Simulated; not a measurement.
**Na₂Au: enthalpy against pressure**

Na₂Au, I4/mcm, a = 7.281 Å, c = 5.561 Å. The structure is a COD entry; whether it is the stable form wasn't checked. The program: PBEsol, PAW, 420 eV, Γ-centred 8×8×8 mesh on 6 atoms, Gaussian smearing 0.10 eV; no spin polarisation. Cell and atoms are relaxed at each pressure, and no other structure is tried, so the rows at high pressure may lie past a change of phase. y is the enthalpy over the state at zero pressure; there V0 = 24.567 Å³/atom. The pressures are the targets, met within 0.03 GPa.

| P (GPa) | y (eV/atom) |
| --- | --- |
| -1.0 | -0.1564 |
| 0.0 | 0.0000 |
| 1.0 | 0.1505 |
| 4.0 | 0.5749 |
| 12.0 | 1.5790 |
| 25.0 | 2.9938 |
| 50.0 | ? |
| 90.0 | 8.4565 |

Fit y = c1 P + c2 P² + c3 P³ to the other rows, say what c1 and c2 mean, and predict the missing value.

Least squares on the rows shown. y = 0.14615 P − 0.0012437 P² + 7.3753×10⁻⁶ P³. Since dH/dP = V, c1 is V0: 0.14615 eV/GPa × 160.2 = 23.413 Å³ against 24.567; c2 = −V0/(2B0) gives B0 = 59 GPa, where a Birch–Murnaghan fit to the volumes of the same runs (not shown) gives 26 GPa. The volume falls by 52 % over the range, most steeply at the start, which a cubic can't follow: here c1 isn't V0 and c2 doesn't give B0. Above P = −c2/(3 c3) = 56 GPa the cubic's slope, the volume, would rise with pressure, so the form fails there. With a term in P⁴ added, the coefficient of P becomes 0.1521, 4 % more, which shows how far this figure hangs on the form. At P = 50.0 the fit asked for gives 5.1202 eV/atom. The run gave 5.3082 eV/atom, so the fit is 0.1880 eV/atom too low, 2.2 % of the span of the series, against an rms of 0.0069 eV/atom on the fitted rows. With a term in P⁴ added, a fit to the same known rows predicts 5.7059 eV/atom, which misses by about as much or more on the other side: the known rows don't fix the higher terms.

The mesh isn't the same in all rows (8×8×8, 10×10×10). Spin–orbit coupling is left out, which can shift energies with elements as heavy as these.

Run times: 8 of the runs behind this (inputs of 6 atoms) needed 1.7 to 4.3 min of wall time each (median 2.3 min), on one thread of Arm Neoverse N1 or Arm Neoverse V1. For example: PBEsol cell relaxation, 1.7 min. Launch command: `dft run input.yaml --threads 1 --pin off --max-ram 2560MiB --backend cpu --events-out ev --progress --plain --runs-dir out`. The hosts were shared with other jobs. The program was a development build.
